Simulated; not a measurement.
# Zone-centre phonons of CaC2 at 14 GPa: input and output

Theory: DFT PBEsol, scalar-relativistic, plane waves, PAW.

It can be run as:
```bash
dft run input.yaml --threads 1 --pin off --backend cpu --events-out ev --progress --plain --runs-dir out  # memory cap (--max-ram) not shown
```

Input (bare energies are in eV):
```yaml
crystal:
  lattice:
    - [1.8087886763, 1.0443046292, 3.6882043916]
    - [-1.8087886763, 1.0443046292, 3.6882043916]
    - [0.0, -2.0886092584, 3.6882043916]
  atoms:
    - { symbol: Ca, position: [0.0, 0.0, 0.0] }
    - { symbol: C, position: [0.5560901738, 0.5560901738, 0.5560901738] }
    - { symbol: C, position: [0.4439098262, 0.4439098262, 0.4439098262] }
basis:
  ecutwfc: 420
kpoints:
  mp_grid: { grid: [9, 9, 9] }
hamiltonian:
  xc: pbesol
scf:
  occupations: { method: fixed }
output:
  eigenvalues: true
phonons:
  method: dfpt
  dielectric: true
  rigid_motions: translations
  eigenvectors: true
```

Results section of the output:
```
--- Phonons (Γ-DFPT): 4 representative perturbations + reference, on 205 of 729 k-points (Σ response iterations 12) ---
  k mesh reduced under 2 symmetry operations, with k and −k counted as one. Each operation leaves every solved perturbation unchanged. A smaller set is not considered because the run solves the response ...
  ASR residual: 2.568e-4 → 0.000e0 eV/Å²; symmetrization residual: 2.346e-6 eV/Å²
  ASR residual per site (eV/Å²): 1.88e-4 2.57e-4 2.57e-4
  Γ frequencies (cm⁻¹): 0.00 0.00 0.00 298.02 320.88 320.88 383.12 383.12 1970.80
  ε∞ (high-frequency dielectric tensor):
        3.899146    -0.000000     0.000000
       -0.000000     3.899146     0.000000
        0.000000     0.000000     5.308924
  ε⁰ (static dielectric tensor: ions relaxed, cell fixed):
        6.749420     0.000000    -0.000000
        0.000000     6.749420     0.000000
       -0.000000     0.000000    10.348483
  ε⁰ − ε∞ (ionic part):
        2.850274     0.000000    -0.000000
        0.000000     2.850274     0.000000
       -0.000000     0.000000     5.039559
  softest optical mode at Γ: 298.02 cm⁻¹; the repairs (sum rule, projections) moved no ω² at Γ by more than (2.51 cm⁻¹)²
  Born effective charges Z* (e; rows j = field, columns β = displacement):
    site 0:
         2.31043    0.00000    0.00000
         0.00000    2.31043   -0.00000
         0.00000   -0.00000    2.38972
    site 1:
        -1.15521    0.00000   -0.00000
        -0.00000   -1.15521    0.00000
        -0.00000    0.00000   -1.19486
    site 2:
        -1.15521   -0.00000   -0.00000
        -0.00000   -1.15521    0.00000
         0.00000    0.00000   -1.19486
  Z* charge neutrality: 1.836e-5 e pre-enforcement
  k-mesh period / interband length: 32.6 Å / 1.33 Å = 24.43 at k = (0.0000, 0.4444, 0.4444), direct gap 3.937 eV — 14 or more, which is no proof of convergence
  optical modes at Γ without the LO–TO term, one row a degenerate level:
      ω (cm⁻¹) modes IR ((D/Å)²/amu)
        298.02      1             8.7720
        320.88      2             0.0000
        383.12      2            16.3991
       1970.80      1             0.0000
  optical modes at Γ + LO–TO along q̂ = [1.0000, 0.0000, 0.0000]:
      ω (cm⁻¹) modes IR ((D/Å)²/amu)
        298.02      1             8.7720
        320.88      2             0.0000
        383.12      1             8.1995
        504.07      1             8.1995
       1970.80      1             0.0000
  optical modes at Γ + LO–TO along q̂ = [0.0000, 1.0000, 0.0000]:
      ω (cm⁻¹) modes IR ((D/Å)²/amu)
        298.02      1             8.7720
        320.88      2             0.0000
        383.12      1             8.1995
        504.07      1             8.1995
       1970.80      1             0.0000
  optical modes at Γ + LO–TO along q̂ = [0.0000, 0.0000, 1.0000]:
      ω (cm⁻¹) modes IR ((D/Å)²/amu)
        320.88      2             0.0000
        383.12      2            16.3991
        416.08      1             8.7720
       1970.80      1             0.0000
```

Other phases may be more stable at this pressure.

Timing: the PBEsol phonon run behind this needed 89 s on one thread (processor not recorded). The program was a development build.
